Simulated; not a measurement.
A plane-wave DFT run (scalar-relativistic PAW potentials unless the input names others): input and command.

```yaml
crystal:
  lattice:
    - [1.4844154392, 0.8570276534, 4.5644268183]
    - [-1.4844154392, 0.8570276534, 4.5644268183]
    - [0.0, -1.7140553069, 4.5644268183]
  atoms:
    - { symbol: W, position: [0.0, 0.0, 0.0] }
    - { symbol: "N", position: [0.2581365733, 0.2581365733, 0.2581365733] }
    - { symbol: "N", position: [0.7418634267, 0.7418634267, 0.7418634267] }
basis:
  ecutwfc: 420
kpoints:
  mp_grid: { grid: [15, 15, 15] }
hamiltonian:
  xc: pbe
  dispersion: d3bj
scf:
  occupations: { method: gaussian, width: 0.01 }
  mixing: { preconditioner: local_kerker }
  initial_density: { chi_scale: 0.1 }
output:
  forces: true
  eigenvalues: true
  stress: true
relax:
  adjacent_minimum: "off"
  f_tol: 0.01
  max_steps: 30
  cell: { stress_tol: 0.1, fix: [volume] }
```

```bash
dft run input.yaml --threads 1 --pin off --max-ram 2560MiB --backend cpu --events-out ev --progress --plain --runs-dir out
```

Abridged log:
```
Pseudopotentials: kind: paw
Pseudopotential: W, paw, valence charge 14, recommended cutoff 420 eV (normal)
Pseudopotential: N, paw, valence charge 5, recommended cutoff 420 eV (normal)
Functional definition: PBE
Crystal: 3 atoms, lattice volume = 34.841 Å³
Basis set: ecut = 420 eV, 663 PW (Γ), FFT grids on a1−a3, a2−a3, a3, exchange–correlation on 40×40×72 points (8 copies of the dense FFT grid, shifted against one another)
Bands: 16, of which v1, the nominal top of the filled ones, is band 12 counted from 1 (11 counted from 0)
Symmetry: 12 space group operations
Space group: R-3m (ITA 166), of the structure as read, at distance tolerance 3.3e-5 Å
k-points: 344 of 3375
Initial density: superposition of atomic densities (chi_scale 0.1, normalization cell, long waves kept (reshape's long-wave potential 0.01 eV rms))
Initial wavefunctions: pseudopotential atomic-orbital guess
Functional: x = pbe(κ = 0.804, μ = 0.21951497), c = pbe(β = 0.06672455)
SCF iter   1: F=—  HF=-11155.645222 eV  |F-HF|=—  |Δ(HF+E_count)|=         —  Δρ=1.67e-1  dr2=1.11e1  ethr=3.10e-3  ⟨swp⟩=6.0  Hψ=30892  notcnv=0
SCF iter   2: F=—  HF=-11153.181198 eV  |F-HF|=—  |Δ(HF+E_count)|=    2.46e0  Δρ=4.67e-2  dr2=5.12e-1  ethr=3.10e-3  ⟨swp⟩=3.8  Hψ=16829  notcnv=0
SCF iter   3: F=—  HF=-11153.120715 eV  |F-HF|=—  |Δ(HF+E_count)|=   6.05e-2  Δρ=2.58e-2  dr2=1.48e-1  ethr=2.13e-3  ⟨swp⟩=2.0  Hψ=9134  notcnv=0
SCF iter   4: F=—  HF=-11153.101297 eV  |F-HF|=—  |Δ(HF+E_count)|=   1.94e-2  Δρ=6.32e-3  dr2=1.08e-2  ethr=6.15e-4  ⟨swp⟩=2.8  Hψ=9402  notcnv=0
SCF iter   5: F=—  HF=-11153.100894 eV  |F-HF|=—  |Δ(HF+E_count)|=   4.02e-4  Δρ=1.29e-3  dr2=5.73e-4  ethr=4.49e-5  ⟨swp⟩=2.6  Hψ=8898  notcnv=0
SCF iter   6: F=—  HF=-11153.100936 eV  |F-HF|=—  |Δ(HF+E_count)|=   4.17e-5  Δρ=1.65e-4  dr2=8.88e-6  ethr=2.39e-6  ⟨swp⟩=2.7  Hψ=10495  notcnv=0
SCF iter   7: F=—  HF=-11153.100936 eV  |F-HF|=—  |Δ(HF+E_count)|=   8.14e-8  Δρ=2.52e-5  dr2=2.38e-7  ethr=3.70e-8  ⟨swp⟩=2.1  Hψ=8133  notcnv=0
SCF iter   8: F=-11153.100936 eV  HF=-11153.100936 eV  |F-HF|=2.84e-10  |Δ(HF+E_count)|=   2.71e-8  Δρ=2.79e-6  dr2=1.32e-9  ethr=4.17e-10  ⟨swp⟩=6.6  Hψ=26512  notcnv=0
SCF 1 converged in 8 iterations: F = -11153.100936 eV  dr2 = 1.32e-9
relax step   1: F+E_penalty+E_count = -11153.10093601 eV  Δ(F+E_penalty+E_count) = +0.000e0 eV  max|allowed force component| = 6.170e-1 eV/Å  Δτ_max = 0.0000 Å  P = +11.343 GPa  Ω = 34.841 Å³  fix = [volume]  reactions: volume +11.343 GPa (8 SCF iters, dr2 threshold 1.00e-7 eV, accepted)
Basis set: ecut = 420 eV, 651 PW (Γ), FFT grids on a1−a3, a2−a3, a3, exchange–correlation on 40×40×72 points (8 copies of the dense FFT grid, shifted against one another)
Initial density: handed on by an earlier stage of this run
Initial wavefunctions: those handed on with the density
   ...
SCF iter   1: F=—  HF=-11153.125339 eV  |F-HF|=—  |Δ(HF+E_count)|=         —  Δρ=7.36e-5  dr2=2.30e-6  ethr=1.36e-8  ⟨swp⟩=3.2  Hψ=40541  notcnv=0
SCF iter   2: F=—  HF=-11153.125343 eV  |F-HF|=—  |Δ(HF+E_count)|=   4.37e-6  Δρ=4.14e-5  dr2=3.57e-7  ethr=9.60e-9  ⟨swp⟩=2.4  Hψ=7672  notcnv=0
SCF iter   3: F=—  HF=-11153.125343 eV  |F-HF|=—  |Δ(HF+E_count)|=   2.53e-8  Δρ=2.03e-5  dr2=6.43e-8  ethr=1.49e-9  ⟨swp⟩=2.3  Hψ=7610  notcnv=0
SCF iter   4: F=-11153.125343 eV  HF=-11153.125343 eV  |F-HF|=9.44e-10  |Δ(HF+E_count)|=   1.98e-8  Δρ=3.77e-6  dr2=2.08e-9  ethr=1.17e-10  ⟨swp⟩=5.2  Hψ=20391  notcnv=0
SCF 6 converged in 4 iterations: F = -11153.125343 eV  dr2 = 2.08e-9
relax step   6: F+E_penalty+E_count = -11153.12534312 eV  Δ(F+E_penalty+E_count) = -6.781e-6 eV  max|allowed force component| = 1.151e-4 eV/Å  Δτ_max = 0.0000 Å  P = +4.180 GPa  Ω = 34.841 Å³  energy of the carried Pulay correction = -1.373e-6 eV  fix = [volume]  reactions: volume +4.180 GPa (4 SCF iters, dr2 threshold 2.82e-8 eV, accepted)
SCF iter   1: F=—  HF=-11153.125344 eV  |F-HF|=—  |Δ(HF+E_count)|=         —  Δρ=4.05e-6  dr2=1.87e-9  ethr=8.08e-8  ⟨swp⟩=3.7  Hψ=47813  notcnv=0
SCF iter   2: F=—  HF=-11153.125349 eV  |F-HF|=—  |Δ(HF+E_count)|=   5.18e-6  Δρ=2.52e-6  dr2=8.46e-10  ethr=7.81e-12  ⟨swp⟩=4.0  Hψ=14346  notcnv=0
SCF iter   3: F=—  HF=-11153.125349 eV  |F-HF|=—  |Δ(HF+E_count)|=  8.84e-10  Δρ=1.17e-6  dr2=5.60e-10  ethr=3.52e-12  ⟨swp⟩=2.0  Hψ=8058  notcnv=0
SCF iter   4: F=-11153.125349 eV  HF=-11153.125349 eV  |F-HF|=3.64e-12  |Δ(HF+E_count)|=  8.73e-11  Δρ=2.20e-7  dr2=6.13e-12  ethr=1.00e-12  ⟨swp⟩=3.6  Hψ=22099  notcnv=0
SCF 7 converged in 4 iterations: F = -11153.125349 eV  dr2 = 6.13e-12
SCF converged after 4 iterations
Free energy (F): -11153.125349 eV
Harris-Foulkes:  -11153.125349 eV  (|F-HF|=3.64e-12)
Internal energy: -11153.125324 eV  (E = F + TS)
E sigma→0 (E₀):  -11153.125337 eV
Entropy (-TS):   -0.000026 eV (-0.009 meV/atom)
Fermi energy:    12.699048 eV
  E_disp       = -0.822896  (pairwise vdW)
--- Forces (eV/Å), atoms counted from 1 ---
  atom   1  W      0.00000000     0.00000000     0.00000000
  atom   2  N      0.00000000     0.00000000    -0.00011973
  atom   3  N      0.00000000     0.00000000     0.00011973
--- Stress (GPa, compression-positive) ---
        4.182512       0.000000       0.000000
        0.000000       4.182512       0.000000
        0.000000       0.000000       4.175442
  P = ⅓ Tr σ = 4.1802 GPa (41.802 kbar)
--- Relaxed structure (5 steps of the walk, 5 accepted, 2 SCFs on fresh bases) ---
  F+E_penalty+E_count = -11153.12534940 eV   max|allowed force component| = 1.197e-4 eV/Å   (the final SCF, on the basis selected at the relaxed cell)
  cell:  # Å, volume = 34.8408 Å³
    - [1.49643735, 0.86396850, 4.49138302]
    - [-1.49643735, 0.86396850, 4.49138302]
    - [0.0, -1.72793701, 4.49138302]
  atoms:
    - { symbol: W, position: [0.0, 0.0, 0.0] }
    - { symbol: N, position: [0.25613057, 0.25613057, 0.25613057] }
    - { symbol: N, position: [0.74386942, 0.74386942, 0.74386942] }
```

Apart from outputs and empty bands, the input differs from a reference run on usual settings in scf.mixing.preconditioner: not typed → "local_kerker"; scf.initial_density.chi_scale: not typed → 0.1. The reference, at the same start, ended its own course with pressure 4.18 GPa, largest force 0.000 eV/Å, no gap on the mesh. This run converged in 36 SCF iterations over all its steps (reference: 33) with an energy at zero smearing within 0.01 meV/atom of the reference's, pressure 4.18 GPa, largest force 0.000 eV/Å, no gap on the mesh.

Time: 41 s on 1 thread of Intel(R) Xeon(R) 6975P-C (Granite Rapids) (shared host), peak memory 0.51 GiB.